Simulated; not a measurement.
**Strain response of Ti3AlC**

Theory: DFT PBE, scalar-relativistic, plane waves, PAW. Run with 420 eV cutoff, 8×8×8 k-mesh, Gaussian smearing of 0.10 eV, no spin polarisation.

Starting point, cell and atoms relaxed:

```xyz
5
Lattice="4.1789 0.0000 0.0000 0.0000 4.1789 0.0000 0.0000 0.0000 4.1789" Properties=species:S:1:pos:R:3 pbc="T T T"
Ti    2.0894    2.0894    0.0000
Ti    2.0894    0.0000    2.0894
Ti    0.0000    2.0894    2.0894
Al    0.0000    0.0000    0.0000
C     2.0894    2.0894    2.0894
```

Deformation: c alone is stretched, the rest of the cell is held and the atoms relax, all within the symmetry that the strain leaves. Energies are extrapolated to zero smearing.

| strain (%) | ΔE (meV/atom) | a (Å) | b (Å) | c (Å) |
| --- | --- | --- | --- | --- |
| -3.0 | 14.4 | 4.179 | 4.179 | 4.054 |
| -2.0 | 6.2 | 4.179 | 4.179 | 4.095 |
| -1.0 | 1.5 | 4.179 | 4.179 | 4.137 |
| +0.0 | 0.0 | 4.179 | 4.179 | 4.179 |
| +1.0 | 1.4 | 4.179 | 4.179 | 4.221 |
| +2.0 | 5.6 | 4.179 | 4.179 | 4.262 |
| +3.0 | 12.3 | 4.179 | 4.179 | 4.304 |

What stiffness (1/V) d²E/dε² at zero strain does a cubic fit over all points give?

A cubic fit gives (1/V) d²E/dε² = 326 GPa at zero strain (the elastic constant along c at held a and b).

Time and hardware: 7 of the runs behind this (PBE single point; inputs of 5 atoms) took 4.1 to 9.6 s of wall time each (median 8.9 s), on one thread of Arm Neoverse V1 or Intel Xeon at 2.7 GHz. Launch command: `dft run input.yaml --threads 1 --pin off --max-ram 2560MiB --backend cpu --events-out ev --progress --plain --runs-dir out`. The hosts were shared, so the times are rough. The program was a development build.
